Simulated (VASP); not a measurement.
# CdTe in VASP: how settings move the PBE single point

Aim: see what changed inputs do to the PBE single point of CdTe in the zincblende structure, under +4.0 % equal strain in all directions.

Program: VASP 6.6.1. PAW datasets, plane waves. Spin-unpolarised throughout; all numbers are computed.

## Step 1: The system as given

The cell comes from an earlier relaxation with r2SCAN in another program.

The symmetry is F-43m (No. 216, cubic); conventional cell a = 6.822 Å, 39.69 Å³ an atom. Around Cd lie 4 Te at 2.95 Å; around Te lie 4 Cd at 2.95 Å.

Structure file:

```
CELL_PARAMETERS angstrom
0.00000 3.41115 3.41115
3.41115 0.00000 3.41115
3.41115 3.41115 0.00000
ATOMIC_POSITIONS crystal
Cd 0.00000 0.00000 0.00000
Te 0.25000 0.25000 0.25000
```

## Step 2: The reference run

Contents of INCAR:

```
ENCUT = 520.000000
SIGMA = 0.020000
EDIFF = 1.00e-07
GGA = PE
PREC = Accurate
IBRION = -1
ISIF = 2
ISMEAR = -1
NBANDS = 16
NELM = 120
NSW = 0
LASPH = .TRUE.
LCHARG = .TRUE.
LELF = .TRUE.
LWAVE = .FALSE.
LREAL = .FALSE.
```

Contents of KPOINTS:

```
KPOINTS created by Atomic Simulation Environment
0
Gamma
6 6 6
0 0 0
```

Contents of POSCAR:

```
Cd Te
 1.0000000000000000
     0.0000000000000000    3.4111533208000000    3.4111533208000000
     3.4111533208000000    0.0000000000000000    3.4111533208000000
     3.4111533208000000    3.4111533208000000    0.0000000000000000
 Cd  Te
   1   1
Cartesian
  0.0000000000000000  0.0000000000000000  0.0000000000000000
  1.7055766604000004  1.7055766604000004  1.7055766604000004
```

A file KPOINTS_OPT adds named points for the levels; it doesn't enter the self-consistent loop.

Potentials: the recommended PBE PAW datasets, 18 valence electrons.

Launch:

```bash
mpirun -np 1 vasp_std
```

## Step 3: Altered input 1

Contents of INCAR:

```
SIGMA = 0.020000
EDIFF = 1.00e-07
GGA = PE
IBRION = -1
ISIF = 2
ISMEAR = -1
NBANDS = 16
NSW = 0
LASPH = .TRUE.
LCHARG = .FALSE.
LWAVE = .FALSE.
LREAL = .FALSE.
PREC = High
NELMIN = 4
ENCUT = 600
NELM = 83
```

KPOINTS is that of step 2.

POSCAR is that of step 2.

## Step 4: Altered input 2

Contents of INCAR:

```
ENCUT = 520.000000
SIGMA = 0.020000
EDIFF = 1.00e-07
PREC = Accurate
IBRION = -1
ISIF = 2
ISMEAR = -1
NBANDS = 16
NELM = 120
NSW = 0
LASPH = .TRUE.
LCHARG = .FALSE.
LWAVE = .FALSE.
LREAL = .FALSE.
METAGGA = RTPSS
ALGO = Fast
```

KPOINTS is that of step 2.

POSCAR is that of step 2.

## Step 5: Altered input 3

Contents of INCAR:

```
ENCUT = 520.000000
SIGMA = 0.020000
EDIFF = 1.00e-07
GGA = PE
IBRION = -1
ISIF = 2
ISMEAR = -1
NBANDS = 16
NELM = 120
NSW = 0
LASPH = .TRUE.
LCHARG = .FALSE.
LWAVE = .FALSE.
LREAL = .FALSE.
IVDW = 12
PREC = Normal
```

KPOINTS is that of step 2.

POSCAR is that of step 2.

**Question.** What will these runs give? Wanted: for each run, changed; ending; energy change; pressure; electronic steps; usable.

**Answer**, as computed:

| run | changed | ending | energy change (meV/atom) | pressure (GPa) | gap on the mesh (eV; negative: overlap) | electronic steps | time | usable |
| --- | --- | --- | --- | --- | --- | --- | --- | --- |
| ref. | – | converged | 0 | -2.5 | 0.32 | 15 | 27 s | yes |
| 1 | PREC = High, NELMIN = 4, ENCUT = 600, NELM = 83 | converged | 0.1 | -2.5 | 0.32 | 15 | 29 s | yes |
| 2 | METAGGA = RTPSS, ALGO = Fast | converged | – | -3.3 | 0.56 | 17 | 1.8 min | yes |
| 3 | IVDW = 12, PREC = Normal | converged | – | -3.9 | 0.32 | 15 | 16 s | yes |

Of 3 altered inputs, 3 gave usable results. «PREC = High, NELMIN = 4, ENCUT = 600, NELM = 83» moves the energy by 0.1 meV/atom.

**Sources of the measured values.**

**Q: What is the structure, and how large is the cell?**

A: The phase is cubic zinc blende, space group $F\bar{4}3m$, and the compiled cell edge at room temperature is $a = 6.4805 \pm 0.0004$ Å [1]. A static, zero-kelvin cell should be smaller by several thousandths of an ångström, because thermal expansion and zero-point motion both enlarge the measured one; that is well beyond the quoted uncertainty. In a nanocrystalline quantum-dot film on ZMO/CdS, annealed at low temperature, electron microscopy gives a (111) spacing of about $0.369$ nm [13]. This is a little over 1% below the spacing implied by the bulk cell, and is a doubtful guide to the ideal crystal.

**Q: What are the band gap and the nearby optical energies?**

A: The compiled gap is $1.606$ eV at 2 K [3], and the free-exciton binding energy is $10$ meV [6]. An exciton line therefore lies below the gap by that amount. Spin-orbit splitting raises the valence-band top, so a calculation without it should give a gap larger by about $0.3$ eV, other things being equal. Zero-point motion lowers the measured gap further. The $E_1$ transition is put at $3.44$ eV at 77 K and $3.28$ eV at room temperature [5], a fall of $0.16$ eV on warming.

**Q: What are the zone-centre phonons and the dielectric constants?**

A: Compiled room-temperature Raman values are $140$ cm$^{-1}$ for the TO mode and $169$ cm$^{-1}$ for the LO mode [2]. A second compilation has $140$ and $170$ cm$^{-1}$ [5], and infrared reflectivity also gives $140$ cm$^{-1}$ for TO [10]. The static relative permittivity is $10.2$ [4] and the high-frequency constant $7.2$ [7], both at room temperature. With the TO and LO frequencies above, they satisfy the Lyddane–Sachs–Teller relation to within a few per cent. Like the other figures from reference works, these suit a general comparison better than a fine test.

**Q: How stiff is the crystal, and how do its bands respond to shear?**

A: The compiled elastic constants are $C_{11} = 53.3$, $C_{12} = 36.5$ and $C_{44} = 20.4$ GPa [9]. The first two imply a bulk modulus of about $42$ GPa, as also tabulated [8]. For the valence-band shear deformation potential $b$, one paper quotes two earlier experimental results, $-1.05 \pm 0.01$ eV and $1.24$ eV, the second printed without a minus sign [12]. Their magnitudes differ by roughly $0.2$ eV. The same paper describes its own result as close to the first [12].

**Q: What happens under pressure?**

A: In a Bridgman-grown n-type single crystal compressed at room temperature, resistivity, carrier density and mobility change abruptly at about $4$ GPa [11]. The authors assign this to the transition to the rock-salt phase and find it in agreement with X-ray diffraction [11]. An onset seen on compression can lie above the equilibrium pressure that calculated enthalpies give.

Sources

[1] a printed reference work, on crystal structures and unit cells of minerals
[2] a printed reference work, on zone-centre phonons in semiconductors and insulators
[3] a printed reference work, on properties of compound semiconductors and elemental semiconductors
[4] a printed reference work, on semiconductor lattice properties for microwave transistors
[5] a printed reference work, on Raman scattering in narrow gap semiconductors
[6] a printed reference work, on luminescence-related properties of II-VI compound semiconductors
[7] a printed reference work, on mercury cadmium telluride alloy properties for infrared detectors
[8] a printed reference work, on semiconductor families for infrared photodetectors
[9] a printed reference work, on elastic constants of cubic semiconductor crystals
[10] a printed reference work, on infrared lattice optical properties of polar semiconductors
[11] "Hall-effect and resistivity measurements in CdTe and ZnTe at high pressure: Electronic structure of impurities in the zincblende phase and the semi-metallic or metallic character of the high-pressure phases" (2010, arXiv:1009.4304)
[12] "Angle-resolved optically detected magnetic resonance as a tool for strain determination in nanostructures" (2021, arXiv:2106.06451)
[13] "Study on the Aqueous CdTe Quantum Dots Solar Device Deposited by Blade Coating on Magnesium Zinc Oxide Window Layer" (2022, doi:10.3390/nano12091523)

Timing: 4 timed runs behind this (inputs of 2 atoms) took 16 s to 1.8 min of wall time each, on one MPI rank of Intel Xeon Platinum 8488C. For example: PBE single point, 27 s. The hosts were shared with other jobs, which can slow a run.
